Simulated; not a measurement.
# Zr3O: the cost of one run

Program: an electronic-structure code. Level of theory: DFT PBE, scalar-relativistic, plane waves, PAW. These are calculated values, not measurements.

The COD entry's cell or inner coordinates are ideal or old and differ from later refinements, so a difference from it is no clean test against experiment.

15 further runs of the same task are left out: 15 set aside as unsound or not needed.

## (1) The starting structure

Symmetry: P6_322, No. 182, hexagonal system. Conventional cell: a = 5.652 Å, b = 5.652 Å, c = 5.216 Å, α = 90.00°, β = 90.00°, γ = 120.00°. Zr (site symmetry 2) has 2 O at 2.28 Å as nearest neighbours. Around O (site symmetry 32) lie 6 Zr at 2.28 Å.

Coordinates:

```
CELL_PARAMETERS angstrom
5.65171 0.00000 0.00000
-2.82585 4.89452 0.00000
0.00000 0.00000 5.21605
ATOMIC_POSITIONS crystal
Zr 0.33945 0.00000 0.00000
Zr 0.33945 0.33945 0.50000
Zr 0.00000 0.33945 0.00000
Zr 0.66055 0.00000 0.50000
Zr 0.66055 0.66055 0.00000
Zr 0.00000 0.66055 0.50000
O 0.33333 0.66667 0.25000
O 0.66667 0.33333 0.75000
```

This cell was relaxed beforehand with the same method: volume 18.04 Å³/atom, gap on the mesh none (metal).

## (2) What is varied

Atoms count from 1 in the order of the input.

The energy is mapped over a free internal coordinate and the cell.

- shift of Zr1 along [1 0 0], its symmetry partners moved as symmetry demands (measured in the relaxed cell): 7 values from −0.15 to 0.15 Å
- c/a of the conventional cell at fixed volume: 7 values from 0.803 to 1.043

Nothing else is relaxed (all other coordinates fixed). Energies count from the relaxed crystal. Points are written as (first, second).

## (3) Grid point (−0.10 Å, 0.843)

File input.yaml:

```yaml
crystal:
  lattice:
    - [5.8251652182, 0.0, 0.0]
    - [-2.9125826091, 5.0447410602, 0.0]
    - [0.0, 0.0, 4.9100317624]
  atoms:
    - { symbol: Zr, position: [0.3217538808, 0.0, 0.0] }
    - { symbol: Zr, position: [0.3217538808, 0.3217538808, 0.5] }
    - { symbol: Zr, position: [0.0, 0.3217538808, 0.0] }
    - { symbol: Zr, position: [0.6782461192, 0.0, 0.5] }
    - { symbol: Zr, position: [0.6782461192, 0.6782461192, 0.0] }
    - { symbol: Zr, position: [0.0, 0.6782461192, 0.5] }
    - { symbol: O, position: [0.3333333333, 0.6666666667, 0.25] }
    - { symbol: O, position: [0.6666666667, 0.3333333333, 0.75] }
basis:
  ecutwfc: 520.0
kpoints:
  mp_grid: { grid: [9, 9, 8] }
hamiltonian:
  xc: pbe
  pseudopotentials: { kind: paw, paw: { folder: soft_1 } }
scf:
  occupations: { method: gaussian, width: 0.15 }
output:
  forces: true
  stress: true
  eigenvalues: true
```

Launch:

```bash
dft run input.yaml --threads 4 --pin off --max-ram 8192MiB --backend cpu --events-out ev --progress --plain --runs-dir out
```

Q: Estimate wall time and peak memory on 4 threads of Arm Neoverse V1, shared host.

About 16 s, with a peak of 0.75 GiB.
